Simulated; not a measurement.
# TiS: equation of state, part 2 of 2

How stiff is TiS, and at what volume does the pressure vanish? The cell is scaled evenly, atoms carried along, and solved with LAPW, PAW and all-electron datasets made for the crystal.

DFT PBEsol; a Materials Project cell. «Crystal datasets» are all-electron PAW datasets made for this crystal. The steps go on from the part before.

## Step 10: Volume × 1.06, PAW

Contents of input.yaml:

```yaml
crystal:
  lattice:
    - [3.3312492219, 0.0, 0.0]
    - [-1.6656246109, 2.8849464525, 0.0]
    - [0.0, 0.0, 3.2801577779]
  atoms:
    - { symbol: Ti, position: [0.6666666667, 0.3333333333, 0.0] }
    - { symbol: S, position: [0.0, 0.0, 0.5] }
kpoints:
  mp_grid: { grid: [13, 13, 11] }
scf:
  occupations: { method: fermi_dirac, width: 0.05 }
hamiltonian:
  xc: pbesol
  pseudopotentials: { kind: paw }
output:
  forces: true
  stress: true
  eigenvalues: true
  efg: { contact_densities: true }
  write_density: true
  write_potential: true
  elf: true
  volumetric_format: npy
```

On the command line:

```bash
dft run input.yaml --threads 1 --pin off --max-ram 2048MiB --backend cpu --events-out ev --progress --plain --runs-dir out
```

Output (excerpt; [...] marks lines left out):

```text
[...]
Pseudopotentials: kind: paw
Pseudopotential: Ti, paw, valence charge 12, recommended cutoff 420 eV (normal)
Pseudopotential: S, paw, valence charge 6, recommended cutoff 420 eV (normal)
Functional definition: PBEsol
[...]
Crystal: 2 atoms, lattice volume = 31.524 Å³
Basis set: ecut = 420 eV, 623 PW (Γ), exchange–correlation on 48×48×48 points (8 copies of the dense FFT grid, shifted against one another)
Bands: 13, of which v1, the nominal top of the filled ones, is band 9 counted from 1 (8 counted from 0)
Symmetry: 12 space group operations
Space group: P-6m2 (ITA 187), of the structure as read, at distance tolerance 3.2e-5 Å
k-points: 126 of 1859 (time reversal used)
[...]
SCF iter   1: F=—  HF=-3361.969132 eV  |F-HF|=—  |Δ(HF+E_count)|=         —  Δρ=9.49e-3  dr2=2.61e-2  ethr=1.77e-3  ⟨swp⟩=5.0  Hψ=8867  notcnv=0
[...]
--- Forces (eV/Å), atoms counted from 1 ---
  atom   1  Ti    -0.00000000    -0.00000000     0.00000000
  atom   2  S      0.00000000    -0.00000000     0.00000000
[...]
--- Stress (GPa, compression-positive) ---
      -11.579666       0.000000       0.000000
        0.000000     -11.579666       0.000000
        0.000000       0.000000     -13.937759
  P = ⅓ Tr σ = -12.3657 GPa (-123.657 kbar)
--- PAW observables at the nuclei: V_zz in 10²¹ V/m², potentials from the cell's mean, atoms counted from 1 ---
  atom   1  Ti V_zz =    +0.704337   η = 0.0000   by run symmetry: allowed
            electrostatic potential = -2529.740613 V   contact ρ = 56633.830236 e/Å³
  atom   2  S  V_zz =    +0.795682   η = 0.0000   by run symmetry: allowed
            electrostatic potential = -1636.882096 V   contact ρ = 19697.806045 e/Å³
--- Band table (eV; the first three rows and the last of 126) ---
  k-point 0: bands = ["-44.5736", "-20.9916", "-20.8256", "-20.8256", "-2.8595", "9.4959", "9.4959", "9.8132", "10.5728", "13.7338", "13.7338", "14.9365", "14.9365"]
[...]
```

Wall time 5.8 s (1 thread of Intel Xeon Platinum 8488C (Sapphire Rapids), shared host); peak memory 0.52 GiB.

This run gives: pressure -12.37 GPa; no gap; Vzz Ti1 0.70 (η = 0.00), S2 0.80 (η = 0.00) (10²¹ V/m²).

## Step 11: Volume × 1.06, crystal datasets

Edit input.yaml of step 10 so:

```diff
@@ -14,3 +14,3 @@
   xc: pbesol
-  pseudopotentials: { kind: paw }
+  pseudopotentials: { kind: all_electron, datasets: crystal }
 output:
@@ -20,5 +20 @@
   efg: { contact_densities: true }
-  write_density: true
-  write_potential: true
-  elf: true
-  volumetric_format: npy
```

On the command line:

```bash
dft run input.yaml --threads 1 --pin off --max-ram 2048MiB --backend cpu --events-out ev --progress --plain --runs-dir out
```

Output (excerpt; [...] marks lines left out):

```text
[...]
band count auto-derived: 11 (N_el = 10.0; filled up to band 5; 9 by the electrons, moments and atoms)
[...]
[... 1 set-up line as earlier in the session ...]
Pseudopotential: Ti, paw, valence charge 12, recommended cutoff 300 eV (normal), Koelling and Harmon's equation, gaussian nucleus
Pseudopotential: S, paw, valence charge 6, recommended cutoff 300 eV (normal), Koelling and Harmon's equation, gaussian nucleus
[... 1 set-up line as earlier in the session ...]
[...]
Crystal: 2 atoms, lattice volume = 31.524 Å³
Basis set: ecut = 300 eV, 393 PW (Γ), exchange–correlation on 40×40×40 points (8 copies of the dense FFT grid, shifted against one another)
Bands: 11, of which v1, the nominal top of the filled ones, is band 5 counted from 1 (4 counted from 0)
[... 2 set-up lines as earlier in the session ...]
k-points: 126 of 1859 (time reversal used)
[...]
--- Forces (eV/Å), atoms counted from 1 ---
  atom   1  Ti    -0.00000000    -0.00000000     0.00000000
  atom   2  S      0.00000000    -0.00000000     0.00000000
[...]
--- Stress (GPa, compression-positive) ---
      -11.573300       0.000000       0.000000
        0.000000     -11.573300       0.000000
        0.000000       0.000000     -13.926222
  P = ⅓ Tr σ = -12.3576 GPa (-123.576 kbar)
  It holds what live shells' own plane waves past their cutoff add
--- PAW observables at the nuclei: V_zz in 10²¹ V/m², potentials from the cell's mean, atoms counted from 1 ---
  atom   1  Ti V_zz =    +0.819158   η = 0.0000   by run symmetry: allowed
            electrostatic potential = -2528.326232 V   contact ρ = 56680.777162 e/Å³
  atom   2  S  V_zz =    +0.789328   η = 0.0000   by run symmetry: allowed
            electrostatic potential = -1635.426350 V   contact ρ = 19715.742482 e/Å³
--- Band table (eV; the first three rows and the last of 126) ---
  k-point 0: bands = ["-2.0913", "10.2631", "10.2631", "10.5812", "11.3405", "14.5013", "14.5013", "15.7032", "15.7032"]
[...]
```

It took 11 s on 1 thread of Intel Xeon Platinum 8488C (Sapphire Rapids), shared host; peak memory 0.68 GiB.

In short: pressure -12.36 GPa; no gap; Vzz Ti1 0.82 (η = 0.00), S2 0.79 (η = 0.00) (10²¹ V/m²).

## Step 12: The equation of state

The rows at scale 1 come from earlier runs of the unscaled cell with the same settings.

```
          method  volume (Å³/atom)  F above the lowest (meV/atom)  pressure (GPa)  Vzz Ti1 (10²¹ V/m²)  Vzz S2 (10²¹ V/m²)
            LAPW            13.985                            1.9            3.95                    –                   –
            LAPW            14.572                            0.0           -2.68                    –                   –
            LAPW            14.870                            7.7           -5.53                    –                   –
            LAPW            15.167                           20.3           -8.06                    –                   –
            LAPW            15.762                           58.5          -12.36                    –                   –
             PAW            13.985                            1.8            3.94                 0.39                0.42
             PAW            14.572                            0.0           -2.70                 0.51                0.55
             PAW            14.870                            7.7           -5.54                 0.56                0.62
             PAW            15.167                           20.4           -8.08                 0.62                0.68
             PAW            15.762                           58.6          -12.37                 0.70                0.80
crystal datasets            13.985                              –            3.95                 0.51                0.41
crystal datasets            14.870                              –           -5.53                 0.68                0.61
crystal datasets            15.762                              –          -12.36                 0.82                0.79
```

## Step 13: What came out

This closing draws on all 2 parts.

| quantity | value |
| --- | --- |
| equilibrium volume (LAPW) | 14.319 Å³/atom |
| bulk modulus (LAPW) | 159 GPa |
| its pressure derivative (LAPW) | 4.4 |
| equilibrium volume (PAW) | 14.317 Å³/atom |
| bulk modulus (PAW) | 159 GPa |
| its pressure derivative (PAW) | 4.4 |

What this shows: A third-order Birch-Murnaghan fit to the LAPW pressures puts zero pressure at 14.32 Å³/atom, -3.7 % from the given cell, with a bulk modulus of 159 GPa. Shape and positions are held, so a fully relaxed modulus can be lower. PAW's volume lies less than 0.01 % and its modulus less than 0.1 % from LAPW's. No thermal or zero-point expansion is included.
